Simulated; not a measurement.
CdIn2Te4 (started from an entry of an open crystallographic database) at its r2SCAN geometry, run at 2 levels of theory. Calculated for a static, non-magnetic cell.

The PBE+SOC input:
```yaml
crystal:
  lattice:
    - [-3.1787846269, 3.1787846269, 6.2915514816]
    - [3.1787846269, -3.1787846269, 6.2915514816]
    - [3.1787846269, 3.1787846269, -6.2915514816]
  atoms:
    - { symbol: Cd, position: [0.0, 0.0, 0.0] }
    - { symbol: In, position: [0.5, 0.5, 0.0] }
    - { symbol: In, position: [0.75, 0.25, 0.5] }
    - { symbol: Te, position: [0.3680636768, 0.4091349616, 0.5048396779] }
    - { symbol: Te, position: [0.5908650384, 0.0957047163, 0.9589287151] }
    - { symbol: Te, position: [0.9042952837, 0.8632239989, 0.4951603221] }
    - { symbol: Te, position: [0.1367760011, 0.6319363232, 0.0410712849] }
kpoints:
  mp_grid: { grid: [6, 6, 6] }
  band_path:
    path:
      - [0.0, 0.0, 0.0]
      - [0.0, 0.0, 0.5]
      - [0.25, 0.25, 0.25]
      - [0.0, 0.5, 0.0]
      - [0.5, 0.5, -0.5]
      - [0.3138185169, 0.6861814831, -0.3138185169]
      - [-0.3138185169, 0.3138185169, 0.3138185169]
      - [-0.1276370339, 0.1276370339, 0.5]
      - [0.5, 0.5, -0.1276370339]
    npoints: 1
hamiltonian:
  xc: pbe
scf:
  occupations: { method: fermi_dirac, width: 0.02 }
  n_extra_bands: 10
magnetization:
  noncollinear: true
  spin_orbit: true
output:
  forces: true
  stress: true
  eigenvalues: true
  write_density: true
  write_potential: true
  elf: true
  volumetric_format: npy
```

Main results, then, where recorded, the levels near the gap in eV from the Fermi energy (columns number the bands from 0), one row a point of the path (Γ, X, P, N, M, S, S₀, R, G):
```
Crystal: 7 atoms, lattice volume = 254.296 Å³
Symmetry: 4 space group operations + 4 with time reversal
Magnetic group: BNS 82.40 (UNI 700)
```
```
Basis set: ecut = 420 eV, 4933 PW (Γ)
Bands: 120, of which v1, the nominal top of the filled ones, is band 110 counted from 1 (109 counted from 0)
k-points: 36 of 216 (time reversal used)
Free energy (F): -47390.039861 eV
Fermi energy:    7.131017 eV
--- Forces (eV/Å), atoms counted from 1 ---
  atom   1  Cd      0.00000      0.00000      0.00000
  atom   2  In      0.00000      0.00000      0.00000
  atom   3  In      0.00000      0.00000      0.00000
  atom   4  Te      0.07807    -0.15374      0.08410
  atom   5  Te    -0.15374    -0.07807    -0.08410
  atom   6  Te    -0.07807      0.15374      0.08410
  atom   7  Te      0.15374      0.07807    -0.08410
--- Stress (GPa, compression-positive) ---
        1.201366       0.000000       0.000000
        0.000000       1.201366       0.000000
        0.000000       0.000000       1.175449
  P = ⅓ Tr σ = 1.1927 GPa (11.927 kbar)
```

The PBE+SOC gap is direct at Γ: 0.66 eV.

Question: Another run on the same cell gave
```
Basis set: ecut = 420 eV, 4933 PW (Γ)
Bands: 60, of which v1, the nominal top of the filled ones, is band 55 counted from 1 (54 counted from 0)
k-points: 14 of 64 (time reversal used)
hybrid outer 1: dexx = +4.808e-2 eV, tail = 3.03e-4 eV
hybrid outer 2: dexx = +7.023e-6 eV, tail = 9.87e-8 eV, Δε = 3.95e-3 eV, ΔF = 8.19e-3 eV/Å
hybrid outer 3: dexx = +1.708e-9 eV, tail = 9.70e-10 eV, Δε = 2.01e-4 eV, ΔF = 9.28e-5 eV/Å
Free energy (F): -47396.959866 eV
Fermi energy:    5.753126 eV
--- Forces (eV/Å), atoms counted from 1 ---
  atom   1  Cd      0.00000      0.00000      0.00000
  atom   2  In      0.00000      0.00000      0.00000
  atom   3  In      0.00000      0.00000      0.00000
  atom   4  Te    -0.01993      0.07831    -0.01320
  atom   5  Te      0.07831      0.01993      0.01320
  atom   6  Te      0.01993    -0.07831    -0.01320
  atom   7  Te    -0.07831    -0.01993      0.01320
--- Stress (GPa, compression-positive) ---
       -0.271975       0.000000       0.000000
        0.000000      -0.271975       0.000000
        0.000000       0.000000      -0.276140
  P = ⅓ Tr σ = -0.2734 GPa (-2.734 kbar)
```
```tsv
band_52	band_53	band_54	band_55	band_56	band_57
-0.107	0.000	0.000	2.251	3.199	3.707
-0.691	-0.604	-0.533	2.659	2.777	4.360
-0.914	-0.685	-0.641	2.998	3.225	3.855
-1.356	-1.023	-0.576	3.756	4.044	4.771
-1.335	-0.970	-0.970	2.887	2.894	3.624
-1.401	-0.808	-0.598	3.324	3.924	4.234
-1.401	-0.808	-0.598	3.324	3.924	4.234
-0.855	-0.726	-0.636	2.912	3.080	4.631
-0.855	-0.726	-0.636	2.912	3.080	4.631
```
Which level of theory and mesh gave it?

Answer: It is PBE0, judged by the exchange loop and the size of the gap (a near hybrid could fit too), on 4×4×4; the blocks that differ from the first input, but for the band path:
```yaml
kpoints:
  mp_grid: { grid: [4, 4, 4] }
hamiltonian:
  xc: pbe0
scf:
  occupations: { method: fixed }
  n_extra_bands: 5
```
(magnetization left out)
The PBE0 gap is direct at Γ: 2.25 eV. The mean stress, -0.3 GPa, is small, and the program warns that its thresholds are loose for a hybrid's stress.

Small level splittings and stresses of the hybrids carry the error of their coarser meshes.

Totals of different functionals, or with and without spin-orbit coupling, can't be compared.

Only the levels marked +SOC include spin-orbit coupling.

Cost: 5 timed runs behind this (inputs of 7 atoms) took 32 s to 4.4 min of wall time each (median 2.3 min), on 2 threads of AMD EPYC 7R13 (Zen 3), plus one NVIDIA H100 GPU for 2 of the runs. Of these: PBE band structure, 65 s on 2 threads; PBE relaxation, 2.3 min on 2 threads; r2SCAN relaxation, 3.5 min on 2 threads; PBE0 single point, 4.4 min on one NVIDIA H100 GPU, with 2 threads. This isn't a like-for-like benchmark. The hosts were shared, so the times are rough. The program was a development build.
